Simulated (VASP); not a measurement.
## BaO2: single point with PBE

BaO2:

```
CELL_PARAMETERS angstrom
-1.91901 1.91901 3.44910
1.91901 -1.91901 3.44910
1.91901 1.91901 -3.44910
ATOMIC_POSITIONS crystal
Ba 0.00000 0.00000 0.00000
O 0.39166 0.39166 0.00000
O 0.60834 0.60834 0.00000
```

The cell is a database's computed one.

| Quantity | Value |
| --- | --- |
| Program | VASP 6.6.1 |
| Task | single point |
| Functional | PBE |
| Potentials or basis | VASP PAW PBE potentials, release 64 (Ba_sv, O) |
| Cutoff | 520 eV |
| k mesh | 6 × 6 × 6 |
| Occupations | gaussian, width 0.1 eV |
| Spin | no spin polarisation |

| Property | Result |
| --- | --- |
| Pressure | 1.9 GPa |
| Largest force | 0.118 eV/Å |
| Band gap on the k mesh | 2.22 eV, direct |

Forces in eV/Å, atoms in the order of the input:
```
Ba   0.000  0.000  0.000
O    0.000  0.000 -0.118
O    0.000  0.000  0.118
```

Stress tensor (GPa, compression positive):
```
1.72 0.00 0.00
0.00 1.72 0.00
0.00 0.00 2.37
```

Levels at points of the mesh, in eV from the valence-band top:
```tsv
k point	band 9	band 10	band 11	band 12	band 13	band 14
(0.00, 0.00, 0.00)	-3.40	-1.09	-1.09	3.30	4.54	4.96
(0.50, 0.00, 0.00)	-4.44	-0.43	-0.30	3.00	4.92	5.89
(0.50, 0.50, 0.00)	-3.09	-2.16	-0.25	4.68	6.19	6.42
(0.50, 0.50, 0.50)	-3.42	0.00	0.00	2.22	4.15	5.75
```

Run time: 42 s on 1 thread of Intel(R) Xeon(R) Platinum 8259CL CPU @ 2.50GHz (Skylake/Cascade Lake), with other jobs on the host, peak memory 0.21 GiB.

Caveat: spin-orbit coupling is left out, which moves the levels of the heavy elements. PBE gaps usually lie below the measured ones, often by a third to a half.
